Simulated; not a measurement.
A run of the program:

The input input.yaml:

```yaml
crystal:
  lattice:
    - [-2.139, 2.139, 4.915]
    - [2.139, -2.139, 4.915]
    - [2.139, 2.139, -4.915]
  atoms:
    - { symbol: Ir, position: [0.6553, 0.6553, 0.0] }
    - { symbol: La, position: [0.0, 0.0, 0.0] }
    - { symbol: Si, position: [0.4112, 0.4112, 0.0] }
    - { symbol: Si, position: [0.2615, 0.7615, 0.5] }
    - { symbol: Si, position: [0.7615, 0.2615, 0.5] }
hamiltonian:
  xc: pbesol
  pseudopotentials: { kind: paw }
kpoints:
  mp_grid: { grid: [9, 9, 9] }
  band_path:
    path:
      - [[0.0, 0.0, 0.0], [0.0, 0.0, 0.5], [-0.0946988116, 0.0946988116, 0.5], [-0.2973494058, 0.2973494058, 0.2973494058], [0.0, 0.0, 0.0], [0.5, 0.5, -0.5], [0.2973494058, 0.7026505942, -0.2973494058], [0.0, 0.5, 0.0], [0.25, 0.25, 0.25], [0.5, 0.5, -0.0946988116], [0.5, 0.5, -0.5]]
      - [[0.0, 0.0, 0.5], [0.25, 0.25, 0.25]]
    npoints: 14
scf:
  occupations: { method: fermi_dirac, width: 0.05 }
  n_extra_bands: 12
output:
  forces: true
  stress: true
  eigenvalues: true
  fatbands: true
  write_density: true
  write_potential: true
  elf: true
  volumetric_format: npy
```

Potentials or basis: built-in PAW.

Launch:

```console
$ dft run input.yaml --threads 2 --pin off --max-ram 5632MiB --backend cpu --events-out ev --progress --plain --runs-dir out
```

Hardware: 2 threads of Intel(R) Xeon(R) Platinum 8375C CPU @ 2.90GHz (Ice Lake), with other jobs on the host.

Problem. Estimate the wall time of this run.

Solution. Wall time 24 s on 2 threads of Intel(R) Xeon(R) Platinum 8375C CPU @ 2.90GHz (Ice Lake), with other jobs on the host, peak memory 0.67 GiB. Counts: scf iterations 7, plane waves 1753, k points 75, bands 32.
